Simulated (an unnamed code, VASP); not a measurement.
GaSe: VASP beside the unnamed code

INCAR

```
SYSTEM = GaSe
  PREC = Accurate
  ENCUT = 520
  EDIFF = 1E-6
  ISMEAR = 0
  SIGMA = 0.1
  LREAL = .FALSE.
  LASPH = .TRUE.
  NELM = 60
  ALGO = Fast
  ISIF = 2
  LWAVE = .FALSE.
  LCHARG = .FALSE.
  GGA = PE
  IVDW = 12
  NBANDS = 27
```

File KPOINTS:

```
regular mesh
0
G
  6 6 6
  0 0 0
```

POSCAR

```
GaSe
1.0
    1.8870902652      1.0895120726      8.7046986292
   -1.8870902652      1.0895120726      8.7046986292
    0.0000000000     -2.1790241452      8.7046986292
Ga Se
2 2
Direct
    0.9531865600      0.9531865600      0.9531865600
    0.0464604800      0.0464604800      0.0464604800
    0.2423276300      0.2423276300      0.2423276300
    0.4240253300      0.4240253300      0.4240253300
```

Input for the unnamed code:

```yaml
crystal:
  lattice:
    - [1.8870902652, 1.0895120726, 8.7046986292]
    - [-1.8870902652, 1.0895120726, 8.7046986292]
    - [0.0, -2.1790241452, 8.7046986292]
  atoms:
    - { symbol: Ga, position: [0.95318656, 0.95318656, 0.95318656] }
    - { symbol: Ga, position: [0.04646048, 0.04646048, 0.04646048] }
    - { symbol: Se, position: [0.24232763, 0.24232763, 0.24232763] }
    - { symbol: Se, position: [0.42402533, 0.42402533, 0.42402533] }
basis:
  ecutwfc: 420
kpoints:
  mp_grid: { grid: [6, 6, 6] }
hamiltonian:
  xc: pbe
  dispersion: d3bj
scf:
  occupations: { method: gaussian, width: 0.1 }
output:
  forces: true
  stress: true
  eigenvalues: true
```

Measurements of this composition are mostly on another form, of space group No. 187.

Alike in both runs: task single point; functional PBE; dispersion D3(BJ); k mesh 6 × 6 × 6; occupations gaussian, width 0.1 eV; no spin polarisation.

```csv
,VASP,unnamed code
version,VASP 6.6.1,unnamed code
potentials or method,"VASP PAW PBE potentials, release 64 (Ga_d, Se)","scalar-relativistic, plane waves, PAW"
plane-wave cutoff (eV),520,420
valence electrons in the cell,38,58
```

VASP gave:

| Property | Result |
| --- | --- |
| gap on the k mesh at the Fermi level (eV) | 1.33 |
| least direct gap on the mesh (eV) | 1.33 |
| pressure (GPa) | 0.4 |
| largest component of the traceless stress (GPa) | 0.10 |
| rms of the force components (eV/Å) | 0.125 |

Q: Estimate the unnamed code's values.

A: gap on the k mesh at the Fermi level (eV): 1.34; least direct gap on the mesh (eV): 1.34; pressure (GPa): 0.3; largest component of the traceless stress (GPa): 0.09; rms of the force components (eV/Å): 0.112.

Atom by atom the forces differ by 0.014 eV/Å (rms over components). With one functional, cell and mesh, what is left measures potentials, basis and numerics. The two sets of potentials don't hold the same shells in valence.

A k mesh can miss the band edges.

Cost of the runs:

|  | VASP | unnamed code |
| --- | --- | --- |
| wall time | not given | 8.2 s |
| run on | 1 core | 1 thread |
| processor | Intel Xeon Platinum 8488C (Sapphire Rapids) | Arm Neoverse V2 |
| launch command | `mpirun -np 1 vasp_std > vasp.out` | `dft run input.yaml --threads 1 --pin off --max-ram 2560MiB --backend cpu --events-out ev --progress --plain --runs-dir out` |

Each time is that of a single run on a host shared with other jobs, which can slow it. A run may also have computed things that aren't shown. The unnamed code was a development build. These times show the scale of the cost.
